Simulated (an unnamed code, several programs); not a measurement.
RbSrCO3F (from a published structure), relaxed with PBE in the unnamed code (plane waves, PAW): the symmetry is P-6m2 (No. 187, hexagonal); a = 5.368 Å, c = 4.841 Å in the conventional setting, 17.26 Å³ an atom. Rb has 6 O at 3.02 Å and 3 F at 3.10 Å; Sr has 2 F at 2.42 Å and 6 O at 2.70 Å; C has 3 O at 1.30 Å; O has 1 C at 1.30 Å and 2 Sr at 2.70 Å and 2 Rb at 3.02 Å; F has 2 Sr at 2.42 Å and 3 Rb at 3.10 Å. The cell was then scaled with its shape and fractional coordinates held, which makes it stiffer than a relaxed compression. No spin polarisation; the structure comes from an open crystallographic database, the properties from the calculation.

| V (Å³/atom) | E (meV/atom) |
| --- | --- |
| 16.226 | 17.42 |
| 17.262 | 0.00 |
| 17.780 | 3.73 |
| 18.298 | 14.09 |

**Question.** Pass a cubic E = c₀ + c₁u + c₂u² + c₃u³, with u = V − 17.392 Å³, through these points.

**Answer.** c₀ = 0.24, c₁ = +3.739, c₂ = 14.096, c₃ = -1.4959 (meV and Å³).

**Question.** Where is the minimum, and what bulk modulus follows?

**Answer.** dE/du = 0 at u = -0.130, so V₀ = 17.26 Å³. B = V₀ d²E/dV² = 17.26 × (2c₂ + 6c₃u) = 17.26 × 29.358 = 507 meV/Å³, and 1 meV/Å³ is 0.16022 GPa: 81 GPa. A third-order Birch-Murnaghan fit to all five points gives 17.26 Å³ and 80 GPa.

**Question.** Predict the energy and the pressure at the withheld volume, 16.744 Å³.

**Answer.** With u = -0.648: E ≈ 4.14 meV and P = −dE/dV ≈ +2.63 GPa. The run gives 4.13 meV and, from its stress, +2.62 GPa.

Cost: 5 of the runs behind this (PBE single point; inputs of 7 atoms) needed 3.8 to 4.8 s of wall time each (median 4.3 s), on 2 threads of Arm Neoverse V2. Launch command: `dft run input.yaml --threads 2 --pin off --max-ram 3686MiB --backend cpu --events-out ev --progress --plain --runs-dir out`. The hosts were shared with other jobs. The unnamed code was a development build.
